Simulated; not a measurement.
# Sr3Ti2O7: 47Ti nuclear quadrupole resonance

Cell: an entry of the Crystallography Open Database (COD), taken as it stands.

Space group I4/mmm (No. 139); a = 3.8990, c = 20.4000 Å.

| site | Wyckoff | site symmetry | x | y | z |
| --- | --- | --- | --- | --- | --- |
| Sr1 | 2b | 4/mmm | 0.0000 | 0.0000 | 0.5000 |
| Sr2 | 4e | 4mm | 0.0000 | 0.0000 | 0.3150 |
| Ti | 4e | 4mm | 0.0000 | 0.0000 | 0.0950 |
| O6 | 2a | 4/mmm | 0.0000 | 0.0000 | 0.0000 |
| O7 | 4e | 4mm | 0.0000 | 0.0000 | 0.1900 |
| O9 | 8g | 2mm. | 0.0000 | 0.5000 | 0.0950 |

One atom of each set is listed; the run and its k-mesh use a cell of 12 atoms with edges of 10.57, 10.57, 10.57 Å.

The numbers come from a DFT calculation (PBE, plane waves and PAW, scalar-relativistic, 420 eV cutoff, Γ-centred 11×11×11 k-points, Fermi–Dirac smearing 0.02 eV).

47Ti: I = 5/2, Q = 302.0 mb (year-2017 value). Static lattice, zero field.

(1) The simulated lines lie at 1.94, 3.88 MHz. What are |C_Q|, η and |V_zz| at Ti?

Results:

(1) For I = 5/2 and η = 0 the lines are 3|C_Q|/20 and twice that; η pulls their ratio below 2. Here |C_Q| = 12.9 MHz, η = 0.00 and |V_zz| = 1.77 × 10²¹ V/m². The calculation gives V_zz negative; the lines don't show the sign. The site has 6 O at 1.94–1.95 Å.

An axis of threefold or higher order runs through Ti, so V_zz lies along it and η is zero.

At this cell the principal stresses reach 6 GPa in size with PBE, which can matter for small gradients. The largest force is 1.1 eV/Å, so the atoms aren't at the calculated equilibrium and relaxing them would move these values.

Hardware: 4 threads of Arm Neoverse V1 (aarch64; 8 cores open to the job, memory cap 8.0 GiB, no GPU), a shared host with a load of 0.8 a core. Wall time 31 s, CPU time 2 min, peak memory 1.1 GiB.
